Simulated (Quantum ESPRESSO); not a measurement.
Crystal: TiPbO3.

```
Pb Ti O
1.0
     3.96905    0.00000    0.00000
     0.00000    3.96905    0.00000
     0.00000    0.00000    3.96905
Pb Ti O
1 1 3
Direct
  0.00000 0.00000 0.00000
  0.50000 0.50000 0.50000
  0.00000 0.50000 0.50000
  0.50000 0.50000 0.00000
  0.50000 0.00000 0.50000
```

Measurements of this composition are mostly on another form, of space group No. 99.

```yaml
Program: Quantum ESPRESSO 7.5
Task: phonons
Functional: BLYP
Potentials_or_basis: PseudoDojo 0.4.1 SR PBE standard
Cutoff: 1143 eV
Density_cutoff: 4572 eV
k_mesh: 6 × 6 × 6, shifted
Occupations: fermi-dirac, width 0.05 eV
Spin: no spin polarisation
Mixing_beta: 0.5
Most_SCF_iterations: 120
SCF_threshold: 1e-09 Ry
```

The cell and the atoms were relaxed first, to 12.89 Å³/atom (a = 4.010 Å, b = 4.010 Å, c = 4.010 Å, α = 90.00°, β = 90.00°, γ = 90.00°), and the response was taken there.

The first run showed a gap, so the response started from a second, tighter run with fixed occupations.

**Question.** Where do the zone-centre optical modes lie?

**Answer.** T1u at 208i cm⁻¹ (IR); T1u at 78 cm⁻¹ (IR); T2u at 232 cm⁻¹ (silent); T1u at 451 cm⁻¹ (IR). Polar modes are given without the macroscopic field (transverse values). Imaginary frequencies mark an instability of this cell.

Optical modes at Γ, degenerate ones joined, polar ones without the macroscopic field:
| cm⁻¹ | components | symmetry | active in | IR intensity, summed ((D/Å)²/amu) |
| --- | --- | --- | --- | --- |
| 208i | 3 | T1u | IR | 276.99 |
| 78 | 3 | T1u | IR | 0.29 |
| 232 | 3 | T2u | silent | 0.00 |
| 451 | 3 | T1u | IR | 13.76 |

Zone-centre frequencies without and with the macroscopic field along z (cm⁻¹):
```
                                  optical modes in rising order
       without  208i 208i 208i 78 78 78 232 232 232 451 451 451
with the field   208i 208i 78 78 78 232 232 232 420 451 451 611
```

Born effective charge tensors (e):
atom 1, Pb
```
3.80 0.00 0.00
0.00 3.80 0.00
0.00 0.00 3.80
```
atom 2, Ti
```
7.27 0.00 0.00
0.00 7.27 0.00
0.00 0.00 7.27
```
atom 3, O
```
-5.96  0.00  0.00
 0.00 -2.54  0.00
 0.00  0.00 -2.54
```
atom 4, O
```
-2.54  0.00  0.00
 0.00 -2.54  0.00
 0.00  0.00 -5.96
```
atom 5, O
```
-2.54  0.00  0.00
 0.00 -5.96  0.00
 0.00  0.00 -2.54
```

Electronic dielectric tensor:
```
8.25 0.00 0.00
0.00 8.25 0.00
0.00 0.00 8.25
```

Caveat: the potentials were made for another functional, which shifts forces and pressure; some modes are imaginary.

The BLYP phonon run behind this took 23 min on one thread of Arm Neoverse V2. The host was shared with other jobs, which can slow a run.
